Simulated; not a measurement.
# TlF: a single-point run

The task is a single-point run on TlF. The structure is shown as the input types it.

Program: an electronic-structure code. Level of theory: density functional or hybrid calculation with the settings of its input, plane waves (as first typed). These are calculated values, not measurements.

3 further runs of the same task are left out: 3 that didn't finish.

### 1 The system as given

It takes space group Fm-3m (No. 225, cubic). Conventional cell: a = 5.513 Å, b = 5.513 Å, c = 5.513 Å, α = 90.00°, β = 90.00°, γ = 90.00°. Around Tl (site symmetry m-3m) lie 6 F at 2.76 Å. Around F (site symmetry m-3m) lie 6 Tl at 2.76 Å.

Coordinates:

```
CELL_PARAMETERS angstrom
-1.94872 1.94872 2.75708
1.94872 -1.94872 2.75708
1.94872 1.94872 -2.75708
ATOMIC_POSITIONS crystal
Tl 0.00000 0.00000 0.00000
F 0.50000 0.50000 0.00000
```

### 2 The calculation

Contents of input.yaml:

```yaml
crystal:
  lattice:
    - [-1.9487157938, 1.9487157938, 2.7570823206]
    - [1.9487157938, -1.9487157938, 2.7570823206]
    - [1.9487157938, 1.9487157938, -2.7570823206]
  atoms:
    - { symbol: Tl, position: [0.0, 0.0, 0.0] }
    - { symbol: F, position: [0.5, 0.5, 0.0] }
kpoints:
  mp_grid: { grid: [6, 6, 6] }
hamiltonian:
  xc: pbesol
scf:
  occupations: { method: fixed }
  n_extra_bands: 4
  max_iter: 59
output:
  forces: true
  stress: true
  eigenvalues: true
basis:
  ecutrho_ratio: 2
```

Run with:

```
$ dft run input.yaml --threads 4 --pin off --max-ram 3686MiB --backend cpu --events-out ev --progress --plain --runs-dir out
```

**Question.** How will this run end, and is anything wrong with its input?

The run converged and reported no error, with warnings (cutoff below recommended). Its log warns: «basis.ecutrho_ratio = 2 (ecutrho = 840 eV) is below the records' recommended 1680 eV»

In the input, basis.ecutrho_ratio is 2. The grid or cutoff for the density and potential is too coarse for the wavefunction basis: a density holds Fourier components up to twice the waves' wavevector.

To check: delete basis.ecutrho_ratio (the default then holds).

Cost: of two timed runs behind this (inputs of 2 atoms), the shorter needed 0.52 s of wall time and the longer 0.61 s, on 4 threads of Arm Neoverse V1. For example: PBEsol single point, 0.52 s. The hosts were shared, and the program was a development build.
